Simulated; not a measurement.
Cu: the effect of target pressure

Crystal: Cu.

```
Cu
1.0
     0.00000    1.80750    1.80750
     1.80750    0.00000    1.80750
     1.80750    1.80750    0.00000
Cu
1
Direct
  0.00000 0.00000 0.00000
```

Alike in all runs:

| Item | Value |
| --- | --- |
| Program | unnamed code |
| Task | relaxation of cell and atoms |
| Functional | PBEsol |
| Potentials or basis | all-electron LAPW, scalar-relativistic |
| Basis error allowed | 0.001 eV/atom |
| k mesh | 13 × 13 × 13 |
| Occupations | fermi-dirac, width 0.05 eV |
| Spin | no spin polarisation |

Each run relaxes the cell or the atoms first.

Question: One run gave: relaxed volume 10.73 Å³/atom. Which target pressure did it use?
A. 0 GPa
B. 10 GPa
C. 30 GPa
D. 20 GPa
E. 5 GPa

Answer: B.

```tsv
target pressure	relaxed volume (Å³/atom)
0 GPa	11.31
5 GPa	11.00
10 GPa	10.73
20 GPa	10.30
30 GPa	9.94
```

Caveats: the volume moved by over 15 % (some runs).

Run times: 5 timed runs behind this (PBEsol cell relaxation) took 19 to 23 s of wall time each (median 22 s), on one thread of Arm Neoverse V2. The hosts were shared, so the times are rough. The program was a development build.
